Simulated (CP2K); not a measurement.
The system is TiTeSe.

```
Te Se Ti
1.0
     3.68513    0.00000    0.00000
    -1.84256    3.19141    0.00000
     0.00000    0.00000    6.63475
Te Se Ti
1 1 1
Direct
  0.66667 0.33333 0.25167
  0.33333 0.66667 0.76962
  0.00000 0.00000 0.97872
```

The cell comes from a database or a generator and needn't be the stable form of this composition.

Program: CP2K 2026.2. Alike in all runs: task band structure; no spin polarisation; cell as given; k mesh 8 × 8 × 4.

Task: Order these runs on this cell by their pressure, lowest first.
A. level r2SCAN; potentials or basis POTENTIAL_UZH Te GTH-SCAN-q6, Se GTH-SCAN-q6, Ti GTH-SCAN-q12; TZVP-MOLOPT-SCAN-GTH basis; smearing fermi-dirac 0.01 eV; EPS_DEFAULT 1.0E-10; NGRIDS 4; bands added on the path 2; CUTOFF of the grids 675 Ry
B. level TASK; potentials or basis POTENTIAL_UZH Te GTH-SCAN-q6, Se GTH-SCAN-q6, Ti GTH-SCAN-q12; TZVP-MOLOPT-SCAN-GTH basis; smearing fermi-dirac 0.1 eV; EPS_DEFAULT 1.0E-9; NGRIDS 4; bands added on the path 6; CUTOFF of the grids 675 Ry
C. level LDA; potentials or basis GTH_POTENTIALS Te GTH-PADE-q6, Se GTH-PADE-q6, Ti GTH-PADE-q12; TZVP-MOLOPT-PBE-GTH basis; smearing fermi-dirac 0.0259 eV; EPS_DEFAULT 1.0E-9; NGRIDS 5; bands added on the path 2; CUTOFF of the grids 450 Ry

Result: C (-4.1 GPa), A (0.0 GPa), B (5.2 GPa).

Caveats: the basis of atomic orbitals isn't converged, which shifts pressures, moduli and gaps; the potentials were made for another functional, which shifts forces and pressure (some runs).

Not every run made on this cell is shown here.

Wall times with 3 atoms in the input: LDA band structure, 30 s on one thread of Intel Xeon Platinum 8488C (Sapphire Rapids); r2SCAN band structure, 4.8 min on one thread of AMD EPYC 7571; TASK band structure, 5 min on one thread of AMD EPYC 7571. Launch command: `OMP_NUM_THREADS=1 cp2k.psmp -i titese_bands.inp -o titese_bands.out`. This isn't a like-for-like benchmark. The hosts were shared, so the times are rough.
